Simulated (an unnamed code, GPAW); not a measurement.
# SrGaGeH with GLLB-SC from a Python script

These are simulated results from GPAW 26.7.0, not measurements. The cell began as a database structure and was relaxed with r2SCAN in plane waves (unnamed code). It may be hypothetical. All runs are without spin polarisation.

The symmetry is P3m1 (No. 156, trigonal); conventional cell a = 4.215 Å, c = 4.982 Å, 19.16 Å³ an atom. Sr has 3 H at 2.48 Å and 6 Ge at 3.27–3.71 Å; Ga has 1 H at 1.73 Å and 3 Ge at 2.50 Å; Ge has 3 Ga at 2.50 Å and 6 Sr at 3.27–3.71 Å; H has 1 Ga at 1.73 Å and 3 Sr at 2.48 Å.

GLLB-SC is a model potential. Its fundamental gap is the Kohn-Sham gap plus a derivative discontinuity, which the script evaluates at the band edges among the listed k points. Its total energy isn't variational and serves nothing here.

run.py reads:

```python
import json
from ase import Atoms
from gpaw import GPAW, PW, FermiDirac

atoms = Atoms(['Sr', 'Ga', 'Ge', 'H'],
              cell=[[4.214573, 0.0, 0.0], [-2.107287, 3.649928, -0.0], [0.0, -0.0, 4.982369]],
              scaled_positions=[[0.333333, 0.666667, 0.002787], [0.666667, 0.333333, 0.557982], [-0.0, -0.0, 0.440312], [0.666667, 0.333333, 0.904522]],
              pbc=True)
calc = GPAW(mode=PW(400), xc='GLLBSC', kpts={'size': (6, 6, 4), 'gamma': True},
            occupations=FermiDirac(0.02), maxiter=100, legacy_gpaw=True, txt='gpaw.txt')
atoms.calc = calc
res = {'energy': atoms.get_potential_energy(force_consistent=True)}
res['electrons'] = calc.get_number_of_electrons()
res['k'] = calc.get_ibz_k_points().tolist()
res['levels'] = [calc.get_eigenvalues(kpt=i).tolist() for i in range(len(res['k']))]
points = [[0.0, 0.0, 0.0], [0.5, 0.0, 0.0], [0.333333, 0.333333, 0.0], [0.0, 0.0, 0.5], [0.5, 0.0, 0.5], [0.333333, 0.333333, 0.5], [-0.010417, 0.005208, -0.5]]
bands = calc.fixed_density(kpts=points, symmetry='off', nbands=round(res['electrons']) // 2 + 6, convergence={'bands': -2}, txt='bands.txt')
res['points'] = [bands.get_eigenvalues(kpt=i).tolist() for i in range(len(points))]
homo, lumo = bands.get_homo_lumo()
potential = calc.hamiltonian.xc.response.calculate_discontinuity_potential(homo, lumo)
res['discontinuity'] = bands.hamiltonian.xc.response.calculate_discontinuity(potential)
json.dump(res, open('results.json', 'w'))
print('free energy (eV):', round(res['energy'], 5))
```

Command: `python run.py`.

The log gpaw.txt, trimmed of paths, versions and times, then the last line on the terminal. An iter line gives the energy in eV and the logarithms of the changes of orbitals (plane waves alone) and density (c: converged):

```
___ ___ ___ _ _ _
 |   |   |_  | | | |

 | | | | | . | | | |

 |__ |  _|___|_____|  26.7.0
 |___|_|

Input parameters:
  kpts: {gamma: True,
         size: (6, 6, 4)}
  maxiter: 100
  mode: {ecut: 400.0,
         name: pw}
  occupations: {fixmagmom: False,
                name: fermi-dirac,
                width: 0.02}
  xc: GLLBSC

System changes: positions, numbers, cell, pbc, initial_charges, initial_magmoms

Initialize ...

species:
  Sr:
    name:    Strontium
    Z:       38.0
    valence: 10
    core:    28
    charge:  0.0  # [|e|]
    compensation charges:
      type: gauss
      rc: 0.40  # [Å]
      lmax: 2
    cutoffs:
      filter: 2.39  # [Å]
      core: 1.82  # [Å]
    projectors
    | kind |    occ | energy [eV] | rcut [Å] |

    |------|--------|-------------|----------|

    |   4s |  2.000 |     -40.757 |    1.291 |

    |   5s |  2.000 |      -5.012 |    1.291 |

    |   4p |  6.000 |     -22.709 |    1.291 |

    |    p |        |       4.502 |    1.291 |

    |    d |        |       0.000 |    1.254 |

    Using partial waves for Sr as LCAO basis

  Ga:
    name:    Gallium
    Z:       31.0
    valence: 3
    core:    28
    charge:  0.0  # [|e|]
    compensation charges:
      type: gauss
      rc: 0.37  # [Å]
      lmax: 2
    cutoffs:
      filter: 2.06  # [Å]
      core: 4.02  # [Å]
    projectors
    | kind |    occ | energy [eV] | rcut [Å] |

    |------|--------|-------------|----------|

    |   4s |  2.000 |      -9.380 |    1.164 |

    |   4p |  1.000 |      -3.146 |    1.164 |

    |    s |        |      17.831 |    1.164 |

    |    p |        |      24.065 |    1.164 |

    |    d |        |       0.000 |    1.164 |

    Using partial waves for Ga as LCAO basis

  Ge:
    name:    Germanium
    Z:       32.0
    valence: 4
    core:    28
    charge:  0.0  # [|e|]
    compensation charges:
      type: gauss
      rc: 0.32  # [Å]
      lmax: 2
    cutoffs:
      filter: 1.77  # [Å]
      core: 3.42  # [Å]
    projectors
    | kind |    occ | energy [eV] | rcut [Å] |

    |------|--------|-------------|----------|

    |   4s |  2.000 |     -13.001 |    1.005 |

    |   4p |  2.000 |      -5.408 |    1.005 |

    |    s |        |      14.211 |    1.005 |

    |    p |        |      21.803 |    1.005 |

    |    d |        |       0.000 |    1.005 |

    Using partial waves for Ge as LCAO basis

  H:
    name:    Hydrogen
    Z:       1.0
    valence: 1
    core:    0
    charge:  0.0  # [|e|]
    compensation charges:
      type: gauss
      rc: 0.15  # [Å]
      lmax: 2
    cutoffs:
      filter: 0.85  # [Å]
      core: 0.53  # [Å]
    projectors
    | kind |    occ | energy [eV] | rcut [Å] |

    |------|--------|-------------|----------|

    |   1s |  1.000 |     -10.450 |    0.476 |

    |    s |        |      16.761 |    0.476 |

    |    p |        |       0.000 |    0.476 |

    Using partial waves for H as LCAO basis

Reference energy: -196354.886820  # eV

Spin-paired calculation

Convergence criteria:
 Maximum [total energy] change in last 3 cyles: 0.0005 eV / valence electron
 Maximum integral of absolute [dens]ity change: 0.0001 electrons / valence electron
 Maximum integral of absolute [eigenst]ate change: 4e-08 eV^2 / valence electron
 Maximum number of scf [iter]ations: 100
 (Square brackets indicate name in SCF output, whereas a 'c' in
 the SCF output indicates the quantity has converged.)

Symmetries present (total): 1

  ( 1  0  0)
  ( 0  1  0)
  ( 0  0  1)

144 k-points: 6 x 6 x 4 Monkhorst-Pack grid + [1/12,1/12,1/8]
76 k-points in the irreducible part of the Brillouin zone
       k-points in crystal coordinates                weights
   0:     0.00000000    0.00000000    0.00000000          1/144
   1:     0.00000000    0.00000000    0.25000000          2/144
   2:     0.00000000    0.00000000    0.50000000          1/144
   3:     0.00000000    0.16666667   -0.25000000          2/144
   4:     0.00000000    0.16666667    0.00000000          2/144
   5:     0.00000000    0.16666667    0.25000000          2/144
   6:     0.00000000    0.16666667    0.50000000          2/144
   7:     0.00000000    0.33333333   -0.25000000          2/144
   8:     0.00000000    0.33333333    0.00000000          2/144
   9:     0.00000000    0.33333333    0.25000000          2/144
          ...
  75:     0.50000000    0.50000000    0.50000000          1/144

Wave functions: Plane wave expansion
  Cutoff energy: 400.000 eV
  Number of coefficients (min, max): 1378, 1408
  Pulay-stress correction: 0.000000 eV/Ang^3 (de/decut=0.000000)
  Using FFTW library
  ScaLapack parameters: grid=1x1, blocksize=None
  Wavefunction extrapolation:
    Improved wavefunction reuse through dual PAW basis

Occupation numbers: Fermi-Dirac:
  width: 0.0200  # eV

Eigensolver
   Davidson(niter=2)

Densities:
  Coarse grid: 20*20*24 grid
  Fine grid: 40*40*48 grid
  Total Charge: 0.000000

Density mixing:
  Method: separate
  Backend: msr1
  Linear mixing parameter: 0.05
  old densities: 10
  Width of damping distribution: 1.1
  Damping of long wavelength oscillations: 20

Hamiltonian:
  XC and Coulomb potentials evaluated on a 40*40*48 grid
  Using the GLLBSC Exchange-Correlation functional
  External potential:
    NoExternalPotential

XC parameters: GLLBSC functional being used consists of
  -----------------------------------------------------------------------
  | Weight | Module     | Description                                   |

  -----------------------------------------------------------------------
  |  1.000 | SCREENING  | GGA_X_PBE_SOL with 2 nearest neighbor stencil |

  |  1.000 | RESPONSE   | eps=0.0500 eV                                 |

  |  1.000 | XC         | GGA_C_PBE_SOL with 2 nearest neighbor stencil |

  -----------------------------------------------------------------------

Total number of cores used: 1

Number of atoms: 4
Number of atomic orbitals: 14
Number of bands in calculation: 14
Number of valence electrons: 18
Bands to converge: occupied

... initialized

Initializing position-dependent things.

Density initialized from atomic densities
Creating initial wave functions:
  14 bands from LCAO basis set
Positions:
   0 Sr    -0.000002    2.433287    0.013886    ( 0.0000,  0.0000,  0.0000)
   1 Ga     2.107288    1.216641    2.780072    ( 0.0000,  0.0000,  0.0000)
   2 Ge     0.000000    0.000000    2.193797    ( 0.0000,  0.0000,  0.0000)
   3 H      2.107288    1.216641    4.506662    ( 0.0000,  0.0000,  0.0000)

Unit cell:
           periodic     x           y           z      points  spacing
  1. axis:    yes    4.214573    0.000000    0.000000    20     0.1825
  2. axis:    yes   -2.107287    3.649928   -0.000000    20     0.1825
  3. axis:    yes    0.000000   -0.000000    4.982369    24     0.2076

  Lengths:   4.214573   4.214574   4.982369
  Angles:   90.000000  90.000000 120.000001

Effective grid spacing dv^(1/3) = 0.1999

iter:   1   -16.446966
iter:   2   -15.736438   -0.87  -0.99
iter:   3   -15.708951   -2.18  -1.00
iter:   4   -15.200106   -1.69  -1.10
iter:   5   -15.226323   -3.20  -1.46
iter:   6   -15.244709   -2.74  -1.57
iter:   7   -15.228943   -3.75  -1.90
iter:   8   -15.233941   -3.82  -1.83
iter:   9   -15.232627c  -4.83  -1.99
iter:  10   -15.223350   -4.18  -2.03
iter:  11   -15.211683   -4.09  -2.19
iter:  12   -15.201496   -4.17  -2.52
iter:  13   -15.200561   -5.43  -3.48
iter:  14   -15.198284c  -5.70  -3.56
iter:  15   -15.198802c  -6.29  -3.81
iter:  16   -15.198764c  -7.15  -4.26c
iter:  17   -15.198706c  -8.09c -4.72c

Converged after 17 iterations.

Energy contributions relative to reference atoms: (reference = -196354.886820)

Kinetic:        +56.334289
Potential:      -47.666052
External:        +0.000000
XC:             -23.974343
Entropy (-ST):   -0.000000
Local:           +0.107399
SIC:             +0.000000
--------------------------
Free energy:    -15.198706
Extrapolated:   -15.198706

GLLBSC response reference energy: 5.57615 eV (from HOMO)

Showing only first 2 kpts
 Kpt  Band  Eigenvalues  Occupancy
  0     7      5.15015    2.00000
  0     8      5.15017    2.00000
  0     9      6.49006    0.00000
  0    10      9.20866    0.00000

  1     7      5.33789    2.00000
  1     8      5.33791    2.00000
  1     9      6.65931    0.00000
  1    10      8.36838    0.00000

Fermi level: 5.96195

Gap: 0.745 eV
Transition (v -> c):
  (s=0, k=2, n=8, [0.00, 0.00, 0.50]) -> (s=0, k=2, n=9, [0.00, 0.00, 0.50])
No difference between direct/indirect transitions

free energy (eV): -15.19871
```

The gap in the log is over the mesh alone; results.json adds the listed points. GLLB-SC gives a gap of 1.01 eV (0.745 eV Kohn-Sham over the listed points plus 0.268 eV discontinuity). On the same cell, plane-wave PBE (unnamed code, 12×12×6 k points and the special points) gives a gap of 0.54 eV and r2SCAN a gap of 0.84 eV; on shared hosts these took about 27 and 58 core-seconds on the 4-atom cell. Semilocal gaps usually lie below measured ones.

The runs are scalar-relativistic, without spin-orbit coupling.
